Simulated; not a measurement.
Input, command and steps of a relaxation.

```yaml
crystal:
  lattice:
    - [3.6796673014, 0.0, 0.0]
    - [-1.8398336507, 3.1866853605, 0.0]
    - [0.0, 0.0, 6.0949740152]
  atoms:
    - { symbol: Zn, position: [0.3333333333, 0.6666666667, 0.0018589465] }
    - { symbol: Zn, position: [0.6666666667, 0.3333333333, 0.5018589465] }
    - { symbol: Se, position: [0.3333333333, 0.6666666667, 0.3731410535] }
    - { symbol: Se, position: [0.6666666667, 0.3333333333, 0.8731410535] }
basis:
  ecutwfc: 500
kpoints:
  mp_grid: { grid: [12, 12, 6] }
hamiltonian:
  xc: r2scan
scf:
  occupations: { method: gaussian, width: 0.02 }
output:
  forces: true
  stress: true
  eigenvalues: true
  write_density: true
  write_potential: true
  elf: true
  volumetric_format: npy
relax:
  adjacent_minimum: "off"
  f_tol: 0.008
  max_steps: 50
  cell: { stress_tol: 0.08, p_target: 30.0 }
```

```bash
dft run input.yaml --threads 1 --pin off --max-ram 2560MiB --backend cpu --events-out ev --progress --plain --runs-dir out
```

The calculation used an electronic-structure code, DFT r2SCAN, scalar-relativistic, plane waves, PAW.

Of 6 frames 5 are shown, positions in Å and forces in eV/Å; the SCF threshold varies from step to step. Steps run on the plane waves of an earlier cell, with a Pulay correction in the pressure. The basis is chosen afresh for the last frame, the zero of the energies, and at times for earlier ones too; energy and pressure step there, also at an unchanged geometry. The relaxation lowers the enthalpy F + PV at the target pressure, so the free energy itself can rise.

```xyz
4
Lattice="3.6797 0.0000 0.0000 -1.8398 3.1867 0.0000 0.0000 0.0000 6.0950" Properties=species:S:1:pos:R:3:forces:R:3 pbc="T T T" step=1 free_energy_over_end_meV_per_atom=-58.61 pressure_GPa=26.79
Zn    0.0000    2.1245    0.0113    0.0000    0.0000    0.0341
Zn    1.8398    1.0622    3.0588    0.0000    0.0000    0.0341
Se    0.0000    2.1245    2.2743    0.0000    0.0000   -0.0341
Se    1.8398    1.0622    5.3218    0.0000    0.0000   -0.0341
4
Lattice="3.6483 0.0000 0.0000 -1.8241 3.1595 0.0000 0.0000 0.0000 6.0785" Properties=species:S:1:pos:R:3:forces:R:3 pbc="T T T" step=2 free_energy_over_end_meV_per_atom=3.49 pressure_GPa=30.25
Zn    0.0000    2.1063    0.0155    0.0000    0.0000    0.0553
Zn    1.8241    1.0532    3.0548    0.0000    0.0000    0.0553
Se    0.0000    2.1063    2.2640    0.0000    0.0000   -0.0553
Se    1.8241    1.0532    5.3032    0.0000    0.0000   -0.0553
4
Lattice="3.6461 0.0000 0.0000 -1.8230 3.1576 0.0000 0.0000 0.0000 6.0921" Properties=species:S:1:pos:R:3:forces:R:3 pbc="T T T" step=3 free_energy_over_end_meV_per_atom=0.02 pressure_GPa=30.04
Zn    0.0000    2.1051    0.0183    0.0000    0.0000    0.0398
Zn    1.8230    1.0525    3.0644    0.0000    0.0000    0.0398
Se    0.0000    2.1051    2.2662    0.0000    0.0000   -0.0398
Se    1.8230    1.0525    5.3123    0.0000    0.0000   -0.0398
4
Lattice="3.6430 0.0000 0.0000 -1.8215 3.1549 0.0000 0.0000 0.0000 6.1025" Properties=species:S:1:pos:R:3:forces:R:3 pbc="T T T" step=4 free_energy_over_end_meV_per_atom=-0.09 pressure_GPa=30.00
Zn    0.0000    2.1033    0.0221    0.0000    0.0000   -0.0089
Zn    1.8215    1.0516    3.0734    0.0000    0.0000   -0.0089
Se    0.0000    2.1033    2.2663    0.0000    0.0000    0.0088
Se    1.8215    1.0516    5.3175    0.0000    0.0000    0.0088
4
Lattice="3.6425 0.0000 0.0000 -1.8213 3.1545 0.0000 0.0000 0.0000 6.1040" Properties=species:S:1:pos:R:3:forces:R:3 pbc="T T T" step=6 free_energy_over_end_meV_per_atom=0.00 pressure_GPa=30.00
Zn    0.0000    2.1030    0.0221    0.0000    0.0000    0.0002
Zn    1.8213    1.0515    3.0741    0.0000    0.0000    0.0002
Se    0.0000    2.1030    2.2669    0.0000    0.0000   -0.0002
Se    1.8213    1.0515    5.3189    0.0000    0.0000   -0.0002
```

Time: 110 s on 1 thread of Intel(R) Xeon(R) 6975P-C (Granite Rapids) (shared host), peak memory 0.59 GiB.